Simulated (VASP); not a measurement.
# TiSeS (P3m1) in VASP: equation of state, part 2 of 2

VASP 6.6.1.

## (4) Equation of state, PBE, 21.28 Å³/atom (volume scaled by 0.98)

INCAR reads:

```
SYSTEM = TiSeS
ALGO = Normal
EDIFF = 1E-7
ENCUT = 520
GGA = PE
ISIF = 2
ISMEAR = -1
LASPH = .TRUE.
LCHARG = .FALSE.
LREAL = .FALSE.
LWAVE = .FALSE.
NBANDS = 19
NELM = 60
PREC = Accurate
SIGMA = 0.05
```

KPOINTS reads:

```
k-points
0
G
  9 9 5
  0 0 0
```

POSCAR reads:

```
TiSeS
1.0
    3.4648560804      0.0000000000      0.0000000000
   -1.7324280401      3.0006533860      0.0000000000
    0.0000000000      0.0000000000      6.1404032801
Se Ti S
1 1 1
Direct
    0.6666666667      0.3333333333      0.2432106800
    0.3333333333      0.6666666667      0.9859768000
    0.0000000000      0.0000000000      0.7708135100
```

The run is started by

```console
$ cat potpaw_PBE.64/Se/POTCAR potpaw_PBE.64/Ti_sv/POTCAR potpaw_PBE.64/S/POTCAR > POTCAR
$ mpirun -np 1 vasp_std > vasp.out
```

It converged, with:

| Quantity | Value |
| --- | --- |
| Free energy | -19.0863 eV |
| Pressure | 2.5 GPa |
| Largest force | 0.494 eV/Å |
| Band gap on the k mesh | none (metal or under the smearing width) |

Caveat: this functional lacks dispersion, which binds the layers, so the pressure and a relaxed spacing across them are unreliable.

## (5) Equation of state, PBE, 22.15 Å³/atom (volume scaled by 1.02)

INCAR reads:

```
SYSTEM = TiSeS
ALGO     = Normal         ! electronic algorithm
EDIFF    = 1E-7           ! SCF threshold, eV
ENCUT    = 520            ! plane-wave cutoff, eV
GGA      = PE             ! functional
ISIF     = 2              ! what is computed and relaxed
ISMEAR   = -1             ! smearing method
LASPH    = .True.         ! aspherical terms in the spheres
LCHARG   = .False.        ! write CHGCAR
LREAL    = .False.        ! projectors in reciprocal space
LWAVE    = .False.        ! write WAVECAR
NBANDS   = 19             ! bands
NELM     = 80             ! most SCF steps
PREC     = Accurate       ! precision mode
SIGMA    = 0.05           ! smearing width, eV
```

KPOINTS reads:

```
k-points
0
Gamma
  9 9 5
  0 0 0
```

POSCAR reads:

```
TiSeS
1.0
    3.5113697660      0.0000000000      0.0000000000
   -1.7556848830      3.0409354194      0.0000000000
    0.0000000000      0.0000000000      6.2228346368
Se Ti S
1 1 1
Direct
    0.6666666667      0.3333333333      0.2432106800
    0.3333333333      0.6666666667      0.9859768000
    0.0000000000      0.0000000000      0.7708135100
```

The run is started by

```console
$ cat potpaw_PBE.64/Se/POTCAR potpaw_PBE.64/Ti_sv/POTCAR potpaw_PBE.64/S/POTCAR > POTCAR
$ mpirun -np 1 vasp_std > vasp.out
```

Hardware: 1 thread of Intel Xeon Platinum 8488C (Sapphire Rapids), shared host.

It converged, with:

- Free energy: -19.0993 eV
- Pressure: -0.9 GPa
- Largest force: 0.166 eV/Å
- Band gap on the k mesh: none (metal or under the smearing width)

Caveat: this functional lacks dispersion, which binds the layers, so the pressure and a relaxed spacing across them are unreliable.

## (6) Equation of state, PBE, 22.58 Å³/atom (volume scaled by 1.04)

INCAR reads:

```
ALGO = Normal
EDIFF = 1E-7
ENCUT = 520
GGA = PE
ISIF = 2
ISMEAR = -1
LASPH = True
LCHARG = False
LREAL = False
LWAVE = False
NBANDS = 19
NELM = 60
PREC = Accurate
SIGMA = 0.05
```

KPOINTS reads:

```
k-points
0
Gamma
  9 9 5
```

POSCAR reads:

```
TiSeS
1.0
    3.5341715073      0.0000000000      0.0000000000
   -1.7670857536      3.0606823066      0.0000000000
    0.0000000000      0.0000000000      6.2632437862
Se Ti S
1 1 1
Direct
    0.6666666667      0.3333333333      0.2432106800
    0.3333333333      0.6666666667      0.9859768000
    0.0000000000      0.0000000000      0.7708135100
```

Potentials or basis: VASP PAW PBE potentials, release 64 (Se, Ti_sv, S).

The run is started by

```console
$ cat potpaw_PBE.64/Se/POTCAR potpaw_PBE.64/Ti_sv/POTCAR potpaw_PBE.64/S/POTCAR > POTCAR
$ mpirun -np 1 vasp_std > vasp.out
```

Hardware: 1 thread of Intel Xeon Platinum 8488C (Sapphire Rapids), shared host.

It converged, with:

- Free energy: -19.0864 eV
- Pressure: -2.3 GPa
- Largest force: 0.305 eV/Å
- Band gap on the k mesh: none (metal or under the smearing width)

Caveat: this functional lacks dispersion, which binds the layers, so the pressure and a relaxed spacing across them are unreliable.

## (7) Equation of state, PBE, 23.02 Å³/atom (volume scaled by 1.06)

INCAR reads:

```
PREC = Accurate ; ENCUT = 520
EDIFF = 1E-7 ; ISMEAR = -1
SIGMA = 0.05 ; LREAL = False
LASPH = True ; NELM = 60
ALGO = Normal ; ISIF = 2
LWAVE = False ; LCHARG = False
GGA = PE ; NBANDS = 19
```

KPOINTS reads:

```
regular mesh
0
Gamma
  9 9 5
```

POSCAR reads:

```
TiSeS
1.0
    3.5566827608      0.0000000000      0.0000000000
   -1.7783413803      3.0801776240      0.0000000000
    0.0000000000      0.0000000000      6.3031381344
Se Ti S
1 1 1
Direct
    0.6666666667      0.3333333333      0.2432106800
    0.3333333333      0.6666666667      0.9859768000
    0.0000000000      0.0000000000      0.7708135100
```

Potentials or basis: VASP PAW PBE potentials, release 64 (Se, Ti_sv, S).

The run is started by

```console
$ cat potpaw_PBE.64/Se/POTCAR potpaw_PBE.64/Ti_sv/POTCAR potpaw_PBE.64/S/POTCAR > POTCAR
$ mpirun -np 1 vasp_std > vasp.out
```

OUTCAR:

```text
PREC = Accurate
   ENCUT = 520
   EDIFF = 1E-7
   ISMEAR = -1
   LREAL = False
   LASPH = True
   NELM = 60
   ISIF = 2
   GGA = PE

 Found     50 irreducible k-points:

 Following reciprocal coordinates:
            Coordinates               Weight
  0.000000  0.000000  0.000000      1.000000
  0.111111  0.000000  0.000000      6.000000
  0.222222  0.000000  0.000000      6.000000
  0.333333  0.000000  0.000000      6.000000
  0.444444  0.000000  0.000000      6.000000
  0.111111  0.111111  0.000000      6.000000
[... 210 lines left out ...]
  FORCE on cell =-STRESS in cart. coord.  units (eV):
  Direction    XX          YY          ZZ          XY          YZ          ZX
  --------------------------------------------------------------------------------------
  -------------------------------------------------------------------------------------
  Total       -1.8518962     -1.8518962     -1.0256227     -0.0000000      0.0000000      0.0000000
  in kB      -42.9684330    -42.9684330    -23.7969066     -0.0000000      0.0000000      0.0000000
  external PRESSURE =     -36.5779242 kB  Pullay stress =       0.0000000 kB

 VOLUME and BASIS-vectors are now :
 -----------------------------------------------------------------------------
  energy-cutoff  :      520.00
  volume of cell :       69.05
      direct lattice vectors                 reciprocal lattice vectors
     3.556682761  0.000000000  0.000000000     0.281160865  0.162328301  0.000000000
    -1.778341380  3.080177624  0.000000000     0.000000000  0.324656602  0.000000000
     0.000000000  0.000000000  6.303138134     0.000000000  0.000000000  0.158651132

 POSITION                                       TOTAL-FORCE (eV/Angst)
 -----------------------------------------------------------------------------------
      1.77834      1.02673      1.53299        -0.000000     -0.000000     -0.324404
     -0.00000      2.05345      6.21475         0.000000      0.000000     -0.161615
      0.00000      0.00000      4.85854        -0.000000     -0.000000      0.486019
 -----------------------------------------------------------------------------------
    total drift:                                0.000000      0.000000      0.000014

  FREE ENERGIE OF THE ION-ELECTRON SYSTEM (eV)
  ---------------------------------------------------
  free  energy   TOTEN  =       -19.0621962080 eV

  energy  without entropy=      -19.0564883657  energy(sigma->0) =      -19.05934229
```

OSZICAR:

```text
N       E                     dE             d eps       ncg     rms          rms(c)
DAV:   1     0.213355256924E+03    0.21336E+03   -0.11758E+04  1900   0.125E+03
DAV:   2     0.341846399938E+01   -0.20994E+03   -0.20299E+03  1968   0.338E+02
DAV:   3    -0.215103806212E+02   -0.24929E+02   -0.24498E+02  3068   0.102E+02
DAV:   4    -0.227949159224E+02   -0.12845E+01   -0.12794E+01  2505   0.219E+01
DAV:   5    -0.228678066399E+02   -0.72891E-01   -0.72858E-01  2659   0.441E+00    0.129E+01
DAV:   6    -0.207441683769E+02    0.21236E+01   -0.35974E+01  2117   0.434E+01    0.127E+01
DAV:   7    -0.194902029023E+02    0.12540E+01   -0.27255E+01  2393   0.334E+01    0.576E+00
DAV:   8    -0.190856560210E+02    0.40455E+00   -0.31924E+00  2146   0.132E+01    0.211E+00
DAV:   9    -0.190726643212E+02    0.12992E-01   -0.14944E-01  2177   0.272E+00    0.107E+00
DAV:  10    -0.190620041495E+02    0.10660E-01   -0.88998E-02  2304   0.203E+00    0.355E-01
DAV:  11    -0.190632394687E+02   -0.12353E-02   -0.13886E-02  2200   0.884E-01    0.279E-01
DAV:  12    -0.190621814419E+02    0.10580E-02   -0.51386E-03  2197   0.502E-01    0.546E-02
DAV:  13    -0.190622823594E+02   -0.10092E-03   -0.47446E-04  2179   0.175E-01    0.749E-02
DAV:  14    -0.190621936524E+02    0.88707E-04   -0.53523E-04  2361   0.152E-01    0.115E-02
DAV:  15    -0.190621956116E+02   -0.19592E-05   -0.11417E-05  2157   0.280E-02    0.450E-03
DAV:  16    -0.190621961486E+02   -0.53699E-06   -0.11636E-06  2319   0.669E-03    0.312E-03
DAV:  17    -0.190621962080E+02   -0.59382E-07   -0.70352E-08  1355   0.222E-03
   1 F= -.19062196E+02 E0= -.19059342E+02  d E =-.570784E-02
```

Hardware: 1 thread of Intel Xeon Platinum 8488C (Sapphire Rapids), shared host.

Results:

```yaml
Free_energy: -19.0622 eV
Pressure: -3.7 GPa
Largest_force: 0.486 eV/Å
Band_gap_on_the_k_mesh: none (metal or under the smearing width)
```

Caveat: this functional lacks dispersion, which binds the layers, so the pressure and a relaxed spacing across them are unreliable.

## (8) Equation of state, PBE

This step only gathers the single runs of the series.

What came out:

```
Equilibrium volume                        : 21.92 Å³/atom
Bulk modulus at fixed shape and positions : 82 GPa
Pressure derivative of the bulk modulus   : 4.1
```

Energy against volume, from the lowest point:
| volume (Å³/atom) | energy (meV/atom) |
| --- | --- |
| 20.412 | 29.28 |
| 20.846 | 14.06 |
| 21.280 | 4.48 |
| 21.715 | 0.00 |
| 22.149 | 0.14 |
| 22.583 | 4.45 |
| 23.017 | 12.52 |

Caveat: the cell was scaled at fixed shape and fractional positions, which overstates the stiffness of a crystal with free parameters, most of all of layers and chains; this functional lacks dispersion, which binds the layers, so the pressure and a relaxed spacing across them are unreliable.
